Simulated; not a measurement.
# Fe2B: the effect of target pressure

Fe2B:

```
CELL_PARAMETERS angstrom
-2.54950 2.54950 2.12000
2.54950 -2.54950 2.12000
2.54950 2.54950 -2.12000
ATOMIC_POSITIONS crystal
Fe 0.66700 0.83300 0.50000
Fe 0.83300 0.33300 0.16600
Fe 0.33300 0.16700 0.50000
Fe 0.16700 0.66700 0.83400
B 0.25000 0.25000 0.00000
B 0.75000 0.75000 0.00000
```

Alike in all runs:

```yaml
Program: an electronic-structure code
Task: relaxation of cell and atoms
Functional: PBEsol
Potentials_or_basis: built-in PAW
Cutoff: "420 eV (not typed: the program's choice for these potentials)"
k_mesh: 8 × 8 × 8
Occupations: fermi-dirac, width 0.05 eV
Spin: collinear spin, ferromagnetic start
Starting_moments: "[3.0, 3.0, 3.0, 3.0, 0.0, 0.0] μB"
```

Each run relaxes the cell or the atoms first.

Problem. One run gave: relaxed volume 7.78 Å³/atom; moment 4.36 μB. Which target pressure did it use?
A. 30 GPa
B. 0 GPa
C. 2 GPa
D. 5 GPa
E. 20 GPa

Solution. A.

```tsv
target pressure	relaxed volume (Å³/atom)	moment (μB)
0 GPa	8.60	6.49
2 GPa	8.53	6.34
5 GPa	8.43	6.12
10 GPa	8.28	5.79
20 GPa	8.02	5.23
30 GPa	7.78	4.36
```

Caveats: the plane-wave basis is chosen anew once the cell has moved, so the energies of steps on either side of that aren't comparable; the PAW data sets come from PBE, with cores solved anew for the run's functional, which leaves a small shift of forces and pressure; the volume moved by over 15 % (some runs).

Timing: 6 timed runs behind this (PBEsol cell relaxation; inputs of 6 atoms) took 70 s to 1.7 min of wall time each (median 82 s), on 2 threads of Intel Xeon Platinum 8259CL (Skylake/Cascade Lake). Launch command: `dft run input.yaml --threads 2 --pin off --max-ram 5632MiB --backend cpu --events-out ev --progress --plain --runs-dir out`. The hosts were shared with other jobs. The program was a development build.
